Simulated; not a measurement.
Runs of the program on PbS. It takes space group P-6m2 (No. 187, hexagonal). Conventional cell: a = 4.090 Å, b = 4.090 Å, c = 3.788 Å, α = 90.00°, β = 90.00°, γ = 120.00°. Pb (site symmetry -6m2) is surrounded by 6 S at 3.03 Å. S (site symmetry -6m2) is surrounded by 6 Pb at 3.03 Å. Measurements of this composition are mostly on another form, of space group No. 225.

```tsv
level	pressure (GPa)	relaxed volume (Å³/atom)
r2SCAN+D3(BJ)	0.0	26.41
r2SCAN	0.0	26.92
r2SCAN+D3(BJ)+ATM	0.0	(a)
r2SCAN+D4	0.0	26.57
```

Alike in all rows: task relaxation of cell and atoms; potentials or basis all-electron LAPW, scalar-relativistic; no spin polarisation; cell relaxed; k mesh 8 × 8 × 7; smearing fermi-dirac 0.05 eV; basis error allowed 0.001 eV/atom.

Estimate the missing entries.

(a) 26.52.

Caveats: the dispersion damping was fitted for another functional or another form of the correction (some runs).

Timing: 4 timed runs behind this (inputs of 2 atoms) took 46 to 54 s of wall time each, on one thread of Arm Neoverse V2. The hosts were shared, so the times are rough. The program was a development build.
